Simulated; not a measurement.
GdP:

```
Gd P
1.0
     0.00000    2.86994    2.86994
     2.86994    0.00000    2.86994
     2.86994    2.86994    0.00000
Gd P
1 1
Direct
  0.00000 0.00000 0.00000
  0.50000 0.50000 0.50000
```

The cell comes from a database or a generator and needn't be the stable form of this composition.

| Item | Value |
| --- | --- |
| Program | unnamed code |
| Task | relaxation of cell and atoms |
| Functional | PBEsol |
| Dispersion | D3(BJ) |
| Potentials or basis | built-in PAW |
| Cutoff | 420 eV (not typed: the program's choice for these potentials) |
| k mesh | 8 × 8 × 8 |
| Occupations | fermi-dirac, width 0.05 eV |
| Spin | collinear spin, ferromagnetic start |
| Starting moments | [7.0, 0.0] μB |

At the start: volume 23.64 Å³/atom.

Question: Where does the relaxation end?

Answer: It ends after 6 steps and the volume is 21.69 Å³/atom (-8.2 %); space group Fm-3m (No. 225, to 0.05 Å); moment 6.97 μB per cell.

The path:
| step | energy change (eV) | largest force (eV/Å) | volume (Å³) |
| --- | --- | --- | --- |
| 1 | 0.0000 | 0.0000 | 47.28 |
| 2 | -0.0316 | 0.0000 | 40.57 |
| 3 | -0.0875 | 0.0000 | 43.71 |
| 4 | -0.0883 | 0.0000 | 43.40 |
| 5 | -0.0883 | 0.0000 | 43.38 |
| 6 | -0.0877 | 0.0000 | 43.38 |

Final structure:
```
Gd P
1.0
     0.00000    2.78878    2.78878
     2.78878    0.00000    2.78878
     2.78878    2.78878    0.00000
Gd P
1 1
Direct
  0.00000 0.00000 0.00000
  0.50000 0.50000 0.50000
```

Caveat: the plane-wave basis is chosen anew once the cell has moved, so the energies of steps on either side of that aren't comparable; a cell with one magnetic atom can't hold antiferromagnetic order, which such compounds often take; without U or exact exchange the f levels are misplaced, which can shift volumes; pairwise dispersion overbinds metals, which lowers pressure and volume; the PAW data sets come from PBE, with cores solved anew for the run's functional, which leaves a small shift of forces and pressure.

Cost: the PBEsol+D3(BJ) cell relaxation behind this (2 atoms in its input) took 13 s of wall time on 2 threads of Arm Neoverse V1, with a peak memory of 0.36 GiB. Launch command: `dft run input.yaml --threads 2 --pin off --max-ram 5632MiB --backend cpu --events-out ev --progress --plain --runs-dir out`. The host was shared, and the program was a development build.
